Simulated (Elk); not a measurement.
Crystal: BAs.

```
As B
1.0
     0.00000    2.38850    2.38850
     2.38850    0.00000    2.38850
     2.38850    2.38850    0.00000
As B
1 1
Direct
  0.75000 0.75000 0.75000
  0.00000 0.00000 0.00000
```

Base run:

```yaml
Program: Elk 11.2.3 (patched build)
Functional: LDA
Potentials_or_basis: APW+lo
rgkmax: 8
k_mesh: 10 × 10 × 10
Occupations: fermi-dirac, width 0.05 eV
Spin: no spin polarisation
```

Its results: band gap on the k mesh 1.13 eV, indirect (least direct gap 3.26 eV).

The run is repeated on the same cell with these changes: spin from no spin polarisation to spin-orbit coupling, no magnetisation. What comes out?

Band gap on the k mesh 1.06 eV, indirect (least direct gap 3.05 eV).

Spin-orbit coupling splits the band edges, which narrows the gap.

Caveats: some core charge leaks from the spheres; spin-orbit coupling enters by a second variation, which tends to give splittings of heavy p shells too low and no reliable volumes (some runs).

Wall time of the runs with 2 atoms in the input: LDA band structure, 15 s; LDA band structure with spin-orbit coupling, 81 s. They ran on 4 threads of Arm Neoverse V2. Launch command: `OMP_NUM_THREADS=4 elk`. Each time covers all that its run computed. The hosts were shared, so the times are rough.
